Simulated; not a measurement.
**Notes on H$_{2}$O**

```
O H
1.0
     0.00000    4.63507    0.00000
     4.63507    0.00000    0.00000
     2.31754    2.31754   -3.37031
O H
4 8
Cartesian
  2.3175 3.4763 -2.6632
  2.3175 1.1588 -0.9781
  4.6351 3.4763 -0.7071
  4.6351 5.7938 -2.3922
  2.3175 4.2351 -2.0680
  1.5588 1.1588 -0.3829
  2.3175 2.7175 -2.0680
  3.0763 1.1588 -0.3829
  4.6351 2.7175 -1.3023
  3.8763 5.7938 -2.9874
  4.6351 4.2351 -1.3023
  5.3938 5.7938 -2.9874
```

Method: PBE, no spin polarisation; PAW, plane waves to 420 eV, 8×8×8 Γ-centred mesh, fermi-dirac occupations (width 0.1 eV), atoms fixed.

(1) Is it stable against the elements?

(2) Which element gives electrons and which takes them?

(3) Metal or insulator? Give the gap.

(4) Which orbitals make up the band edges?

Origin: a database entry at a rescaled volume.

## Answers

(1) -0.97 eV an atom against the elements' usual phases (free molecules for gases, crystals otherwise, with no correction for O₂ or N₂), so it is bound against them; other compounds may still compete. Relaxing would lower it.

(2) Bader charges in e: H +0.60, O -1.21. In the mean H gives up most and O takes most.

(3) The gap is 5.71 eV, indirect (the least direct gap found is 6.03 eV).

(4) Within 0.7 eV of the edges, the states project mainly on O p (99 %) below the gap and on H s (60 %) and O s (31 %) above it.

Time and hardware: the run behind this (12 atoms in its input) took 2.4 min (wall time) on one thread (processor not recorded). The program was a development build.
